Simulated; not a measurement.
A sound run on CrCuO₂ (R-3m), volume scaled by 1.06, no spin polarisation (DFT, PBEsol, PAW with the program's default frozen-core files, scalar-relativistic):

```yaml
crystal:
  lattice:
    - [1.5158583831, 0.8751812455, 5.8117930878]
    - [-1.5158583831, 0.8751812455, 5.8117930878]
    - [0.0, -1.7503624911, 5.8117930878]
  atoms:
    - { symbol: Cr, position: [0.5, 0.5, 0.5] }
    - { symbol: Cu, position: [0.0, 0.0, 0.0] }
    - { symbol: O, position: [0.10792, 0.10792, 0.10792] }
    - { symbol: O, position: [0.89208, 0.89208, 0.89208] }
kpoints:
  mp_grid: { grid: [11, 11, 11] }
scf:
  occupations: { method: fermi_dirac, width: 0.08 }
  lower_state_search: "off"
hamiltonian:
  xc: pbesol
  pseudopotentials: { kind: paw }
output:
  forces: true
  stress: true
  eigenvalues: true
  write_density: true
  write_potential: true
  elf: true
  volumetric_format: npy
```

It converged in 9 iterations. The run has no spin polarisation. Pressure -19.40 GPa.

The input is then changed, output keys apart:

```diff
-  occupations: { method: fermi_dirac, width: 0.08 }
+  occupations: { method: methfessel_paxton, width: 0.005 }
+  algorithm: direct_min
```

What does the program do with it?

The run converged. Free energy -11058.7271 eV against -11058.7872 eV (not comparable, since the functional, the files or the filling changed), cell moment 0.00 μB, pressure -19.82 GPa.
```
basis.fft_grid_basis auto: the FFT boxes are laid along the combinations [[1, 0, -1], [0, 1, -1], [0, 0, 1]] of the cell's own vectors, 3.032, 3.032 and 6.070 Å long. The dense box has 24×24×45 points. Along the cell's own vectors, as sized, it would have 45×45×45, 3.52 times as many. Of the 12 symmetry operations that the crystal satisfies within crystal.symmetry.tolerance (time reversal apart; o …
Engine: dft
Pseudopotentials: kind: paw
Pseudopotential: Cr, paw, valence charge 14, recommended cutoff 420 eV (normal), Cr.paw
Pseudopotential: Cu, paw, valence charge 19, recommended cutoff 420 eV (normal), Cu.paw
Pseudopotential: O, paw, valence charge 6, recommended cutoff 420 eV (normal), O.paw
Functional definition: PBEsol
  exchange = pbesol_x
  correlation = pbesol_c
Crystal: 4 atoms, lattice volume = 46.261 Å³
Basis set: ecut = 420 eV, 889 PW (Γ), FFT grids on a1−a3, a2−a3, a3, exchange–correlation on 48×48×90 points (8 copies of the dense FFT grid, shifted against one another)
Bands: 27, of which v1, the nominal top of the filled ones, is band 23 counted from 1 (22 counted from 0)
Symmetry: 12 space group operations
Space group: R-3m (ITA 166), of the structure as read, at distance tolerance 3.6e-5 Å
k-points: 146 of 1331
Non-local potential: Cr, projectors of the file, l = 0: 3, l = 1: 2, l = 2: 3, l = 3: 1
Non-local potential: Cu, projectors of the file, l = 0: 3, l = 1: 2, l = 2: 3, l = 3: 1
[...]
--- Forces (eV/Å), atoms counted from 1 ---
  atom   1  Cr    -0.00000000    -0.00000000    -0.00000000
  atom   2  Cu    -0.00000000     0.00000000     0.00000000
  atom   3  O      0.00000000     0.00000000    -0.17509553
  atom   4  O     -0.00000000    -0.00000000     0.17509553
  max |Σ_I F_I| component: 5.55e-17 eV/Å
--- Stress (GPa, compression-positive) ---
      -23.547182       0.000000      -0.000000
        0.000000     -23.547182      -0.000000
       -0.000000      -0.000000     -12.358410
  P = ⅓ Tr σ = -19.8176 GPa (-198.176 kbar)
--- Band table (eV; the first three rows and the last of 146) ---
  k-point 0: bands = ["-100.8875", "-61.1159", "-58.6008", "-58.3373", "-58.3373", "-32.6069", "-32.6069", "-32.3812", "-9.2114", "-7.8545", "2.8599", "5.2512", "5.2512", "6.7012", "7.0135", "7.8806", "7.8806", "8.7147", "8.7147", "8.9799", "8.9799", "10.5945", "10.5945", "10.8579", "12.7364", "13.6060", "13.6060"]
  k-point 1: bands = ["-100.8875", "-61.1146", "-58.6007", "-58.3380", "-58.3375", "-32.6195", "-32.6097", "-32.3789", "-9.1378", "-7.8621", "2.9684", "5.0357", "5.2993", "6.8571", "6.9435", "7.7147", "7.7285", "8.6966", "8.7620", "8.9635", "8.9965", "10.6526", "10.7277", "10.9009", "12.8345", "13.4132", "13.5632"]
  k-point 2: bands = ["-100.8873", "-61.1111", "-58.6006", "-58.3400", "-58.3380", "-32.6532", "-32.6171", "-32.3726", "-8.9347", "-7.8842", "3.2662", "4.6779", "5.4285", "6.2842", "7.1335", "7.3497", "7.7914", "8.6680", "8.8798", "8.9567", "9.0418", "10.7225", "10.9996", "11.0359", "12.8908", "13.2162", "13.4698"]
  k-point 145: bands = ["-100.8875", "-61.1146", "-58.6007", "-58.3380", "-58.3375", "-32.6195", "-32.6097", "-32.3789", "-9.0186", "-8.0306", "4.0183", "4.5817", "5.4160", "5.8322", "7.0138", "7.2134", "7.2297", "8.6944", "8.7614", "9.4553", "9.5067", "10.6218", "10.7231", "11.4929", "12.9892", "13.4045", "13.9076"]
```

Of two timed runs behind this (inputs of 4 atoms), the shorter took 11 s of wall time and the longer 48 s, on 2 threads of Arm Neoverse N1. Launch command: `dft run input.yaml --threads 2 --pin off --max-ram 6144MiB --backend cpu --events-out ev --progress --plain --runs-dir out`. The hosts were shared with other jobs. The program was a development build.
